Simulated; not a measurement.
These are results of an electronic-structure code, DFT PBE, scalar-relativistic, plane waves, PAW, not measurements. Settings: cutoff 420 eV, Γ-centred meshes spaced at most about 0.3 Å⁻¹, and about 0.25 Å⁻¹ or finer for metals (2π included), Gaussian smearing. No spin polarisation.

All energies are static (0 K, no zero-point motion).

Two relaxed structures of B5W2:

1.

```
B W
1.0
     4.18703    0.00000    0.00000
    -2.09352    3.62608    0.00000
     0.00000    0.00000    5.26602
B W
5 2
Cartesian
  2.0935 0.0000 2.6330
  -1.0468 1.8130 2.6330
  1.0468 1.8130 2.6330
  0.0000 2.4174 0.0000
  2.0935 1.2087 0.0000
  0.0000 0.0000 2.6330
  0.0000 0.0000 0.0000
```

2.

```
B W
1.0
     3.96558    0.00000    0.00000
     0.00000    3.96558    0.00000
     0.00000    0.00000    4.39368
B W
5 2
Direct
  0.50000 0.00000 0.51114
  0.00000 0.50000 0.51114
  0.00000 0.00000 0.30399
  0.50000 0.50000 0.29311
  0.00000 0.00000 0.69424
  0.50000 0.00000 0.02202
  0.00000 0.50000 0.02202
```

**Question.** Which would you expect to be lower, and how large is the difference?

**Answer.** Cell 2 is lower, by 0.61 eV/atom. Cell 1 has space group P6/mmm (No. 191), 11.4 Å³/atom and no gap on its mesh; cell 2 has space group P4mm (No. 99), 9.9 Å³/atom and no gap. Counting B atoms around W (those within 1.25 times the shortest such distance or 1.15 times the sum of covalent radii), cell 1 has W 6 and cell 2 has W 8. Cell 2 holds B–B pairs (shortest 1.71 Å); in cell 1 the shortest B–B distance is 2.09 Å, near bonding range too. The denser one is the lower, and pressure would at first widen the difference. Even the lower one lies +0.69 eV/atom against the reference forms of the elements (uncorrected), so neither is stable at this level. Both come from invented guesses. The lowest form computed isn't among them: it has space group R-3m (No. 166), 8.5 Å³/atom, is reached from a cell as deposited in COD and lies 0.44 eV/atom below the best shown.

These runs have no spin–orbit coupling, which can matter for W. Cells relaxed within their symmetry can be saddle points. Some types were kept out of the candidates beforehand, so the set may lack a known form.
